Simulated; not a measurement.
Input and command of a calculation (plane waves; scalar-relativistic PAW potentials unless the input names others):

```yaml
crystal:
  lattice:
    - [4.9839511758, 0.0, 0.0583680367]
    - [0.0, 5.1757430836, 0.0]
    - [-0.7766304057, 0.0, 5.0350293252]
  atoms:
    - { symbol: Hf, position: [0.2768742518, 0.0394958656, 0.2104665986] }
    - { symbol: Hf, position: [0.7231257482, 0.5394958656, 0.2895334014] }
    - { symbol: Hf, position: [0.7231257482, 0.9605041344, 0.7895334014] }
    - { symbol: Hf, position: [0.2768742518, 0.4605041344, 0.7104665986] }
    - { symbol: O, position: [0.4433899489, 0.7613613311, 0.4869391782] }
    - { symbol: O, position: [0.5566100511, 0.2613613311, 0.0130608218] }
    - { symbol: O, position: [0.5566100511, 0.2386386689, 0.5130608218] }
    - { symbol: O, position: [0.4433899489, 0.7386386689, 0.9869391782] }
    - { symbol: O, position: [0.0881585895, 0.3676143012, 0.3137114178] }
    - { symbol: O, position: [0.9118414105, 0.8676143012, 0.1862885822] }
    - { symbol: O, position: [0.9118414105, 0.6323856988, 0.6862885822] }
    - { symbol: O, position: [0.0881585895, 0.1323856988, 0.8137114178] }
basis:
  ecutwfc: 500
kpoints:
  mp_grid: { grid: [1, 1, 1] }
hamiltonian:
  xc: r2scan
scf:
  occupations: { method: gaussian, width: 0.02 }
  max_iter: 50
output:
  forces: true
  eigenvalues: true
  stress: true
```

```bash
dft run input.yaml --threads 4 --pin off --max-ram 10240MiB --backend cpu --events-out ev --progress --plain --runs-dir out
```

Abridged log:
```
Basis set: ecut = 500 eV, 3307 PW (Γ), exchange–correlation on 160×160×160 points (64 copies of the dense FFT grid, shifted against one another)
Bands: 92, of which v1, the nominal top of the filled ones, is band 76 counted from 1 (75 counted from 0)
Symmetry: 4 space group operations
k-points: 1
SCF iter   1: F=—  HF=-67503.039476 eV  |F-HF|=—  |Δ(HF+E_count)|=         —  Δρ=1.79e-2  dr2=3.56e-1  dr2_τ=1.02e0  ethr=1.77e-3  ⟨swp⟩=6.0  Hψ=286  notcnv=0  defer=6
SCF iter   2: F=—  HF=-67503.255318 eV  |F-HF|=—  |Δ(HF+E_count)|=   2.16e-1  Δρ=8.25e-3  dr2=5.70e-2  dr2_τ=1.14e-2  ethr=2.34e-4  ⟨swp⟩=2.0  Hψ=171  notcnv=0  defer=11
SCF iter   3: F=—  HF=-67503.256212 eV  |F-HF|=—  |Δ(HF+E_count)|=   8.94e-4  Δρ=4.61e-3  dr2=1.20e-2  dr2_τ=1.93e-3  ethr=3.75e-5  ⟨swp⟩=2.0  Hψ=138  notcnv=0  defer=7
automatic band count: iteration 3 solves 88 bands in place of 92: the levels show a gap, and the empty bands left out lie too high to hold charge; the band table lists the bands solved (type scf.n_extra_bands for more)
SCF iter   4: F=—  HF=-67503.256694 eV  |F-HF|=—  |Δ(HF+E_count)|=   4.82e-4  Δρ=1.41e-3  dr2=1.98e-3  dr2_τ=3.51e-4  ethr=7.91e-6  ⟨swp⟩=2.0  Hψ=138  notcnv=0  defer=7
SCF iter   5: F=—  HF=-67503.256599 eV  |F-HF|=—  |Δ(HF+E_count)|=   9.51e-5  Δρ=3.18e-4  dr2=8.52e-5  dr2_τ=9.87e-6  ethr=1.30e-6  ⟨swp⟩=2.0  Hψ=141  notcnv=0  defer=7
SCF iter   6: F=—  HF=-67503.256635 eV  |F-HF|=—  |Δ(HF+E_count)|=   3.60e-5  Δρ=5.13e-5  dr2=2.35e-6  dr2_τ=3.34e-7  ethr=5.60e-8  ⟨swp⟩=2.0  Hψ=145  notcnv=0  defer=7
SCF iter   7: F=—  HF=-67503.256635 eV  |F-HF|=—  |Δ(HF+E_count)|=   5.25e-7  Δρ=2.05e-5  dr2=3.96e-7  dr2_τ=5.49e-8  ethr=1.54e-9  ⟨swp⟩=2.0  Hψ=157  notcnv=0  defer=7
SCF iter   8: F=—  HF=-67503.256635 eV  |F-HF|=—  |Δ(HF+E_count)|=   1.62e-9  Δρ=9.85e-6  dr2=1.00e-7  dr2_τ=1.59e-8  ethr=6.58e-11  ⟨swp⟩=11.0  Hψ=387  notcnv=0
SCF iter   9: F=-67503.256635 eV  HF=-67503.256635 eV  |F-HF|=2.47e-10  |Δ(HF+E_count)|=   1.37e-8  Δρ=1.66e-6  dr2=2.91e-9  dr2_τ=2.28e-10  ethr=6.58e-11  ⟨swp⟩=4.0  Hψ=294  notcnv=0
SCF 1 converged in 9 iterations: F = -67503.256635 eV  dr2 = 2.91e-9
SCF converged after 9 iterations
Free energy (F): -67503.256635 eV
Harris-Foulkes:  -67503.256635 eV  (|F-HF|=2.47e-10)
Internal energy: -67503.256635 eV  (E = F + TS)
E sigma→0 (E₀):  -67503.256635 eV
Fermi energy:    17.427933 eV
--- Forces (eV/Å), atoms counted from 1 ---
  atom   1  Hf     0.34269005    -0.22627538     0.06048769
  atom   2  Hf    -0.34269005    -0.22627538    -0.06048769
  atom   3  Hf    -0.34269005     0.22627538    -0.06048769
  atom   4  Hf     0.34269005     0.22627538     0.06048769
  atom   5  O     -0.02123086     0.16422051    -0.02528220
  atom   6  O      0.02123086     0.16422051     0.02528220
  atom   7  O      0.02123086    -0.16422051     0.02528220
  atom   8  O     -0.02123086    -0.16422051    -0.02528220
  atom   9  O      0.05191126     0.20576247    -0.02694424
  atom  10  O     -0.05191126     0.20576247     0.02694424
  atom  11  O     -0.05191126    -0.20576247     0.02694424
  atom  12  O      0.05191126    -0.20576247    -0.02694424
--- Stress (GPa, compression-positive) ---
       10.339997       0.000000      -2.233143
        0.000000      16.888294       0.000000
       -2.233132       0.000000      16.123793
  P = ⅓ Tr σ = 14.4507 GPa (144.507 kbar)
```

Problem. What is wrong with this input?

Solution. The fault is one k-point for a small cell (kpoints.mp_grid.grid: [6, 6, 6] → [1, 1, 1], the first being the value of the sound run). Setting it back cures it. The run converged all the same, with an energy at zero smearing 183 meV/atom above the reference's, pressure 14.45 GPa, largest force 0.415 eV/Å, gap on the mesh 5.08 eV, so convergence alone doesn't show that an input is right. A reference run on usual settings, whose relaxation ended at this geometry, converged, and the end of its own relaxation has pressure 10.82 GPa, largest force 0.003 eV/Å, gap on the mesh 5.07 eV (its cell was held, or driven to that pressure on purpose).

Time: 4.8 s on 4 threads of Intel(R) Xeon(R) Processor @ 2.50GHz (Skylake/Cascade Lake) (shared host), peak memory 0.62 GiB.